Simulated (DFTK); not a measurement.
# TePt in DFTK: the effect of strain

TePt:

```xyz
4
Lattice="1.9587 1.1044 6.6610 -2.0044 1.1837 6.6610 0.0458 -2.2881 6.6610" Properties=species:S:1:pos:R:3 pbc="T T T"
Pt    0.0000    0.0000    2.5911
Pt    0.0000    0.0000   17.3920
Te    0.0000    0.0000    8.0332
Te    0.0000    0.0000   11.9499
```

The cell isn't the ideal one: strain = -0.04.

Alike in all runs:

| Property | Result |
| --- | --- |
| Program | DFTK 0.8.2 |
| Task | single point |
| Functional | PBE |
| Potentials or basis | dojo.nc.sr.pbe.v0_4_1.standard.upf (PBE) |
| Cutoff | 1143 eV |
| k mesh | 3 × 3 × 3 |
| Occupations | fermi-dirac, width 0.05 eV |
| Spin | no spin polarisation |
| Valence electrons | Pt 18, Te 16 |
| SCF tolerance on the density | 1e-06 |
| Strain | shear xy 0.04 |

One run gave: largest force 0.39 eV/Å. Which strain did it use?
A. 0.04
B. 0
C. -0.04
D. 0.02
E. -0.02

B.

| strain | largest force (eV/Å) |
| --- | --- |
| -0.04 | 0.55 |
| -0.02 | 0.44 |
| -0.01 | 0.40 |
| 0 | 0.39 |
| 0.01 | 0.40 |
| 0.02 | 0.44 |
| 0.04 | 0.55 |

Caveats: all runs use coarse meshes.

Run times: 7 timed runs behind this (PBE single point; inputs of 4 atoms) took 4.4 to 8 min of wall time each (median 7.6 min), on one thread of Intel Xeon 6975P-C (Granite Rapids). Launch command: `julia --threads=1 run.jl`. The hosts were shared with other jobs.
